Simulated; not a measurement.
Runs of the program on PbF2 (Fluorocronite). Symmetry: Fm-3m, No. 225, cubic system. The conventional cell has a = 5.927 Å, b = 5.927 Å, c = 5.927 Å, α = 90.00°, β = 90.00°, γ = 90.00°. Around Pb (site symmetry m-3m) lie 8 F at 2.57 Å. F (site symmetry -43m) is surrounded by 4 Pb at 2.57 Å.

```csv
task,level,cutoff (eV),basis error allowed,gap on the mesh (eV),pressure (GPa),V0 of scaled cells (Å³/atom),B0 (GPa)
band structure,LDA,240,0.002 eV/atom,4.25,-4.5,-,-
equation of state,r2SCAN,-,0.002 eV/atom,-,-,17.29,77
equation of state,PBEsol,-,0.002 eV/atom,-,-,17.11,76
equation of state,PBE,-,0.001 eV/atom,-,-,18.01,(a)
single point,PBE,261,0.001 eV/atom,4.41,(b),-,-
band structure,r2SCAN,241,0.002 eV/atom,4.93,-0.3,-,-
band structure,PBEsol,240,0.002 eV/atom,4.30,-1.1,-,-
```

Alike in all rows: potentials or basis all-electron LAPW, scalar-relativistic; no spin polarisation; cell as given; k mesh 8 × 8 × 8; smearing fermi-dirac 0.05 eV.

Problem. Fill in the values left out.

Solution. (a) 67; (b) 2.7.

Caveats: spin-orbit coupling is left out, which as a rule narrows the gap of such compounds by several tenths of an eV (some runs).

A k mesh can miss the band edges, and the runs leave out spin-orbit coupling on Pb.

Not every run made on this cell is shown here.

Timing: 7 timed runs behind this (inputs of 3 atoms) needed 6.5 to 44 s of wall time each (median 8.9 s), on 2 threads of Arm Neoverse V1 or Intel Xeon Platinum 8488C (Sapphire Rapids). Of these: PBE single point, 6.5 s; r2SCAN band structure, 8.6 s; PBEsol equation of state, 27 s; PBE equation of state, 44 s. Each time covers all that its run computed. The hosts were shared, and the program was a development build.
